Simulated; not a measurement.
Strain response of ScB₂

All numbers below come from DFT PBEsol, scalar-relativistic, plane waves, PAW. Run with 420 eV cutoff, 18×18×16 k-mesh, Gaussian smearing of 0.10 eV, no spin polarisation.

Reference structure (relaxed):

```
CELL_PARAMETERS angstrom
3.12602 0.00000 0.00000
-1.56301 2.70721 0.00000
0.00000 0.00000 3.48369
ATOMIC_POSITIONS crystal
Sc 0.00000 0.00000 0.00000
B 0.33333 0.66667 0.50000
B 0.66667 0.33333 0.50000
```

Deformation: shear that moves c along a by the strain times its height over the a-b plane, the cell held and the atoms relaxed, all within the symmetry that the strain leaves. Energies are extrapolated to zero smearing. On this cell's mesh the reference holds a stress of up to 0.19 GPa.

| strain (%) | ΔE (meV/atom) | a (Å) | b (Å) | c (Å) |
| --- | --- | --- | --- | --- |
| +0.0 | 0.0 | 3.126 | 3.126 | 3.484 |
| +1.5 | 1.3 | 3.126 | 3.126 | 3.484 |
| +3.0 | 5.4 | 3.126 | 3.126 | 3.485 |
| +4.5 | 12.1 | 3.126 | 3.126 | 3.487 |
| +6.0 | 21.5 | 3.126 | 3.126 | 3.490 |
| +9.0 | 48.2 | 3.126 | 3.126 | 3.498 |

Task: What stiffness (1/V) d²E/dε² at zero strain does a cubic fit over all points give?

Result: A cubic fit gives (1/V) d²E/dε² = 196 GPa at zero strain (the shear constant for this plane and direction).

Wall times with 3 atoms in the input, where recorded: PBEsol single point, 6.1 s; PBEsol relaxation (5 runs), 58 to 91 s each. They ran on one thread of Arm Neoverse V1. The times give a sense of scale, and aren't a controlled comparison. The hosts were shared with other jobs. The program was a development build.
